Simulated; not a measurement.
Crystal: InRh.

```
In Rh
1.0
     3.19600    0.00000    0.00000
     0.00000    3.19600    0.00000
     0.00000    0.00000    3.19600
In Rh
1 1
Direct
  0.50000 0.50000 0.50000
  0.00000 0.00000 0.00000
```

* Program: an electronic-structure code
* Task: relaxation of cell and atoms
* Functional: B3LYP
* Potentials or basis: built-in PAW
* Cutoff: 420 eV (not typed: the program's choice for these potentials)
* k mesh: 4 × 4 × 4
* Occupations: fermi-dirac, width 0.05 eV
* Spin: no spin polarisation

At the start: volume 16.32 Å³/atom.

Question: How do energy, volume and symmetry change on relaxing?

Answer: It ends after 5 steps and the volume is 17.27 Å³/atom (+5.8 %); space group Pm-3m (No. 221, to 0.05 Å).

Step by step:
```tsv
step	energy change (eV)	largest force (eV/Å)	volume (Å³)
1	0.0000	0.0000	32.65
2	-0.0502	0.0000	34.78
3	-0.0511	0.0000	34.56
4	-0.0511	0.0000	34.53
5	-0.0519	0.0000	34.53
```

Final structure:
```
In Rh
1.0
     3.25640    0.00000    0.00000
     0.00000    3.25640    0.00000
     0.00000    0.00000    3.25640
In Rh
1 1
Direct
  0.50000 0.50000 0.50000
  0.00000 0.00000 0.00000
```

Caveat: the k mesh is coarse (spacing up to 0.49 Å⁻¹), so the values aren't converged, least of all with exact exchange; the plane-wave basis is chosen anew once the cell has moved, so the energies of steps on either side of that aren't comparable; the PAW data sets come from PBE, with cores solved anew for the run's functional, which leaves a small shift of forces and pressure.

A run of the B3LYP cell relaxation behind this (2 atoms in its input) needed 39 s (wall time) on 2 threads of Arm Neoverse V2, with a peak memory of 0.71 GiB. Command: `dft run input.yaml --threads 2 --pin off --max-ram 5632MiB --backend cpu --events-out ev --progress --plain --runs-dir out`. The host was shared, so the time is rough. The program was a development build.
